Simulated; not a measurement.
The system is MnSe.

```xyz
2
Lattice="0.0000 2.7343 2.7343 2.7343 0.0000 2.7343 2.7343 2.7343 0.0000" Properties=species:S:1:pos:R:3 pbc="T T T"
Se    2.7343    2.7343    2.7343
Mn    0.0000    0.0000    0.0000
```

The cell is a database's computed one.

Base run:

* Program: an electronic-structure code
* Functional: LDA
* Potentials or basis: all-electron LAPW, scalar-relativistic
* Cutoff: 232 eV (chosen from the basis error)
* Basis error allowed: 0.001 eV/atom
* k mesh: 8 × 8 × 8
* Occupations: fermi-dirac, width 0.05 eV
* Spin: collinear spin, ferromagnetic start
* Starting moments: [0.0, 4.0] μB

Its results: pressure -9.2 GPa; net moment 4.65 μB per cell; site moments Se +0.14; Mn +4.34 μB.

Problem. The run is repeated on the same cell with these changes: functional from LDA to PBEsol. What comes out?

Solution. Pressure -6.2 GPa; net moment 4.69 μB per cell; site moments Se +0.12; Mn +4.40 μB.

PBEsol binds less tightly than LDA, so the same cell stands under more pressure.

Caveats: a cell with one magnetic atom can't hold antiferromagnetic order, which such compounds often take.

Wall-clock times with 2 atoms in the input: PBEsol band structure, 20 s; LDA band structure, 24 s. They ran on 2 threads of Intel Xeon Platinum 8259CL (Skylake/Cascade Lake). This isn't a like-for-like benchmark. The hosts were shared, so the times are rough. The program was a development build.
